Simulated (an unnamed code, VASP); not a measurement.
This is a calculation of NiH for VASP 6.6.1.

INCAR

```
ALGO = Normal ; EDIFF = 1E-6
ENCUT = 520 ; GGA = PE
ISIF = 2 ; ISMEAR = -1
ISPIN = 2 ; LASPH = True
LCHARG = False ; LMAXMIX = 4
LORBIT = 11 ; LREAL = False
LWAVE = False ; MAGMOM = 1 0
NBANDS = 16 ; NELM = 150
PREC = Accurate ; SIGMA = 0.05
```

The input KPOINTS:

```
k-points
0
Gamma
  12 12 12
```

File POSCAR:

```
NiH
1.0
    0.0000000000      1.8628670631      1.8628670631
    1.8628670631      0.0000000000      1.8628670631
    1.8628670631      1.8628670631      0.0000000000
Ni H
1 1
Direct
    0.0000000000      0.0000000000      0.0000000000
    0.5000000000      0.5000000000      0.5000000000
```

Potentials or basis: VASP PAW PBE potentials, release 64 (Ni, H).

Launch:

```sh
$ cat potpaw_PBE.64/Ni/POTCAR potpaw_PBE.64/H/POTCAR > POTCAR
$ mpirun -np 1 vasp_std > vasp.out
```

Problem. Translate it to the unnamed code. Potentials there: all-electron LAPW, scalar-relativistic.

Solution. As run (the cutoff follows the program's own potentials):

input.yaml

```yaml
crystal:
  lattice:
    - [0.0, 1.8628670631, 1.8628670631]
    - [1.8628670631, 0.0, 1.8628670631]
    - [1.8628670631, 1.8628670631, 0.0]
  atoms:
    - { symbol: Ni, position: [0.0, 0.0, 0.0], spin: 1.0 }
    - { symbol: H, position: [0.5, 0.5, 0.5] }
kpoints:
  mp_grid: { grid: [12, 12, 12] }
scf:
  occupations: { method: fermi_dirac, width: 0.05 }
hamiltonian:
  xc: pbe
  pseudopotentials: { kind: all_electron, lapw: { basis_error: 0.0005 } }
magnetization:
  spin_polarized: true
output:
  forces: true
  stress: true
  eigenvalues: true
```

Potentials or basis: all-electron LAPW, scalar-relativistic.

The run is started by

```sh
$ dft run input.yaml --threads 2 --pin off --max-ram 5120MiB --backend cpu --events-out ev --progress --plain --runs-dir out
```

Both were run:

|  | VASP | unnamed code | unnamed code less VASP |
| --- | --- | --- | --- |
| gap on the k mesh at the Fermi level (eV) | none | none | - |
| pressure (GPa) | -0.5 | -0.5 | 0.00 |
| net moment per atom (μB) | 0.00 | 0.00 | 0.000 |

A gap of «none» marks a metal or a gap that the smearing closes. The unnamed code ran all-electron here, so the differences hold the error of VASP's frozen core and of both bases.

Caveats: the starting moments weren't kept (unnamed code).

Run times:

- unnamed code: 8.5 s of wall time on 2 threads of an Intel Xeon Platinum 8488C (Sapphire Rapids), started by `dft run input.yaml --threads 2 --pin off --max-ram 5120MiB --backend cpu --events-out ev --progress --plain --runs-dir out`.

Each time is that of a single run on a shared host, so it is rough. A time includes anything else that the run computed. The unnamed code was a development build.
